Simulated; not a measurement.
Crystal: EuCd2Sb2.

```
CELL_PARAMETERS angstrom
4.74392 0.00000 0.00000
-2.37196 4.10836 0.00000
0.00000 0.00000 7.70452
ATOMIC_POSITIONS crystal
Eu 0.00000 0.00000 0.00000
Sb 0.33333 0.66667 0.24559
Sb 0.66667 0.33333 0.75441
Cd 0.33333 0.66667 0.63470
Cd 0.66667 0.33333 0.36530
```

The cell is a database's computed one.

Base run:

| Quantity | Value |
| --- | --- |
| Program | unnamed code |
| Functional | PBEsol |
| Potentials or basis | built-in PAW |
| Cutoff | 420 eV (not typed: the program's choice for these potentials) |
| k mesh | 6 × 6 × 3 |
| Occupations | fermi-dirac, width 0.05 eV |
| Spin | collinear spin, ferromagnetic start |
| Starting moments | [14.0, 0.0, 0.0, 0.0, 0.0] μB |
| Fixed moment | 14 μB |

Its results: pressure 7.5 GPa; site moments Eu +7.49; Sb +0.86; Cd +0.40 μB; largest force 0.888 eV/Å.

Problem. The run is repeated on the same cell with these changes: fixed moment from 14 μB to 10.5 μB; moments at the start from [14.0, 0.0, 0.0, 0.0, 0.0] to [10.5, 0.0, 0.0, 0.0, 0.0]. What comes out?

Solution. Pressure 1.4 GPa; site moments Eu +7.21; Sb +0.42; Cd +0.21 μB; largest force 0.186 eV/Å.

Caveats: the total moment is fixed, so each spin has its own Fermi level; a cell with one magnetic atom can't hold antiferromagnetic order, which such compounds often take; the PAW data sets come from PBE, with cores solved anew for the run's functional, which leaves a small shift of forces and pressure; the thresholds are loose for stress.

Timing: of two timed runs behind this (PBEsol single point; inputs of 5 atoms), the shorter took 16 s of wall time and the longer 20 s, on one thread of Intel Xeon at 2.3 GHz. Launch command: `dft run input.yaml --threads 1 --pin off --max-ram 3584MiB --backend cpu --events-out ev --progress --plain --runs-dir out`. The hosts were shared, and the program was a development build.
